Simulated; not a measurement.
## LaSF: a self-trapped hole?

Level of theory: PBE+U (S 7 eV), collinear spin, scalar-relativistic; plane waves to 420 eV (PAW set soft_2), k-mesh 2×2×2.

The relaxed host crystal (Kohn–Sham gap 2.92 eV):

```xyz
6
Lattice="4.1222 0.0000 0.0000 0.0000 4.1222 0.0000 0.0000 0.0000 7.0106" Properties=species:S:1:pos:R:3 pbc="T T T"
La    2.0611    0.0000    1.5958
La    0.0000    2.0611    5.4148
S     2.0611    0.0000    4.6032
S     0.0000    2.0611    2.4074
F     0.0000    0.0000    0.0000
F     2.0611    2.0611    0.0000
```

One electron is taken from a supercell of 24 atoms over a uniform background. One run starts the hole on one S atom with its shell distorted, the others start it spread over all S atoms.

Task: Does it trap?

Result: 

```json
{"start": "on one atom, shell distorted", "energy over the spread, relaxed state (eV)": "-1.18", "moment on the S atom (μB)": "0.77", "largest moment elsewhere (μB)": "0.01", "mean distance to its nearest La (Å; 3.022 in the host)": "3.105"}
{"start": "spread, atoms relaxed", "energy over the spread, relaxed state (eV)": "0.00", "moment on the S atom (μB)": "0.13", "largest moment elsewhere (μB)": "0.13", "mean distance to its nearest La (Å; 3.022 in the host)": "3.028"}
{"start": "spread, atoms held", "energy over the spread, relaxed state (eV)": "0.02", "moment on the S atom (μB)": "0.13", "largest moment elsewhere (μB)": "0.13", "mean distance to its nearest La (Å; 3.022 in the host)": "3.022"}
```

The hole stays on the atom (moment 0.77 μB), and this state lies 1.18 eV below the spread one. So it traps itself at this level of theory. The shell widens by 0.08 Å, as it does where an atom and its neighbours attract each other less.

Relaxed cell with the trapped carrier:

```
trapped
1.0
     0.0000    8.2445    0.0000
    -8.2445    0.0000    0.0000
     4.1222   -4.1222    7.0106
La S F
8 8 8
Direct
  0.1012 0.3509 0.2021
  0.6190 0.3685 0.2377
  0.1190 0.8687 0.2378
  0.6161 0.8658 0.2319
  0.6430 0.3833 0.7763
  0.1336 0.3833 0.7763
  0.6429 0.8926 0.7763
  0.1336 0.8927 0.7763
  0.3360 0.5856 0.6719
  0.8310 0.5807 0.6618
  0.3310 0.0807 0.6618
  0.8292 0.0788 0.6581
  0.4191 0.1788 0.3480
  0.9292 0.1788 0.3481
  0.4192 0.6689 0.3480
  0.9290 0.6689 0.3480
  0.9992 0.0003 0.9981
  0.4999 0.9931 0.9995
  0.9992 0.4976 0.9982
  0.4998 0.5061 0.9994
  0.7432 0.7496 0.9994
  0.2564 0.7496 0.9994
  0.7506 0.2489 0.9981
  0.2478 0.2489 0.9982
```

Caveats: the spread carrier fills a band of a small cell, which overstates trapping; the result hangs on the U chosen (S p shell); only this site and start were tried.

The trapped state is a small polaron on a single sulfur, in essence S²⁻ oxidised to S⁻: the moment there is 0.77 μB, and no other atom carries more than 0.01 μB. Sulfur is the natural site, since its 3p levels lie above those of the more electronegative fluorine and La³⁺ has no valence electron to give up.

The mean La–S distance hides a very uneven distortion. In the relaxed coordinates the La straight along the c axis from this sulfur draws well away, while the other four near La atoms barely move. This suggests a hole in the 3p orbital that points along c, where the lost charge weakens the attraction to that cation most. No sulfur neighbour moves in to share the hole, so it is not an S–S dimer.

The 1.18 eV gain may reflect this lattice response, the U term's penalty on fractional p occupation in the spread state, or both. How easily the polaron hops between sulfur sites remains open.

Run times: 7 of the runs behind this took 4.4 s to 2.4 min of wall time each (median 11 s), on 8 threads of Arm Neoverse V2. For example: PBE+U single point (2 runs, 24 atoms), 5.8 to 11 s each; PBE+U cell relaxation (6 atoms), 11 s; PBE phonon run, 22 s; PBE+U relaxation (2 runs, 24 atoms), 23 s to 2.4 min each. Launch command: `dft run input.yaml --threads 8 --pin off --max-ram 14336MiB --backend cpu --events-out ev --progress --plain --runs-dir out`. The times give a sense of scale, and aren't a controlled comparison. The machines were shared, and the program was a development build.
